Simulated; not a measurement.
SiO₂ — quadrupolar parameters

The cell is an entry of the Crystallography Open Database (COD) whose atoms were relaxed with PBE, the cell held.

```xyz
9
Lattice="4.7750 0.0000 0.0000 -2.3875 4.1353 0.0000 0.0000 0.0000 5.3046" Properties=species:S:1:pos:R:3 pbc="T T T"
Si    2.1731    0.0000    4.4205
Si   -1.0865    1.8820    0.8841
Si    1.3010    2.2533    2.6523
O     1.2300    1.2034    3.8907
O     0.4272    1.6669    1.4139
O     3.1178    0.4635    0.3543
O     0.7303    3.6718    3.1821
O     2.8147    2.4684    2.1225
O    -1.1575    2.9318    4.9503
```

Atoms are numbered from 1 in the order listed; like atoms form one site, named after its first atom.

Method: Kohn–Sham DFT, PBE, plane waves and PAW, scalar-relativistic, 420 eV cutoff, Γ-centred 7×7×6 k-points, Fermi–Dirac smearing 0.02 eV.

V_zz is the principal component of the electric field gradient with the largest magnitude, η = (V_xx − V_yy)/V_zz and C_Q = eQV_zz/h. Directions are in the Cartesian axes of the cell vectors above, for the atom listed; none is given where the gradient is under 0.02 or η is above 0.95.

(1) What field gradients does the calculation give at each kind of site?

## Answers

(1) 

| site | first atom | first shell | V_zz (10²¹ V/m²) | η | direction of V_zz (x, y, z) |
| --- | --- | --- | --- | --- | --- |
| Si | 1 | 4 O at 1.62–1.63 Å | -0.57 | 0.59 | 0.00 0.74 -0.68 |
| O | 4 | 2 Si at 1.62–1.63 Å, angle 135° | 8.73 | 0.34 | -0.29 0.75 -0.60 |

At O V_zz runs parallel to the line that joins its two neighbours (within 1°).

At this cell the PBE pressure is 6 GPa, so with PBE the cell would grow if it were relaxed. The cell is 7 % smaller than that of α-quartz at ambient conditions, so the entry probably stands for a crystal under pressure.

The relaxation (6 steps) took 13 s of wall time (41 s of CPU time) and 0.53 GiB at its peak, on 4 threads of Intel Xeon Platinum 8488C (Sapphire Rapids) (x86_64; 16 cores open to the job, memory cap 8.0 GiB, no GPU), a shared host with a load of 0.2 a core.
